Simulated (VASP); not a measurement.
# NdN under changes of volume

One of the cells (17.233 Å³/atom); the others are scaled copies at fixed shape and fractional positions:

```xyz
2
Lattice="0.0000 2.5830 2.5830 2.5830 0.0000 2.5830 2.5830 2.5830 0.0000" Properties=species:S:1:pos:R:3 pbc="T T T"
Nd    2.5830    2.5830    2.5830
N     0.0000    0.0000    0.0000
```

```yaml
Program: VASP 6.6.1
Functional: PBE
Potentials_or_basis: VASP PAW PBE potentials, release 64 (Nd, N)
Cutoff: 520 eV
k_mesh: 9 × 9 × 9
Occupations: fermi-dirac, width 0.05 eV
Spin: collinear spin, ferromagnetic start
Starting_moments: "[3.0, 0.0] μB"
```

```tsv
volume (Å³/atom)	energy over the lowest point (meV/atom)	pressure (GPa)	moment (μB per cell)
15.882	?	?	?
16.220	3.60	2.6	2.98
16.558	0.00	0.0	2.99
17.233	8.51	-4.6	3.00
17.571	19.53	-6.5	3.00
17.909	242.75	-11.2	3.00
```

What does the run at 15.882 Å³/atom give?

Energy over the lowest point 13.15 meV/atom; pressure 5.5 GPa; moment 2.98 μB per cell.

The energies don't lie on one smooth curve, so no fit is given. The run at 17.909 Å³/atom lies farthest off, from a change of basis, grid or state.

Energies are extrapolated to zero smearing.

Caveats: the magnetic or orbital state may not be the lowest; without U or exact exchange the f levels are misplaced, which can close gaps and shift moments and volumes.

Run times: 6 timed runs behind this (PBE equation of state; inputs of 2 atoms) needed 60 s to 1.8 min of wall time each (median 78 s), on one MPI rank of AMD EPYC 9R45 (Zen 5). Launch command: `mpirun -np 1 vasp_std > vasp.out`. The hosts were shared, so the times are rough.
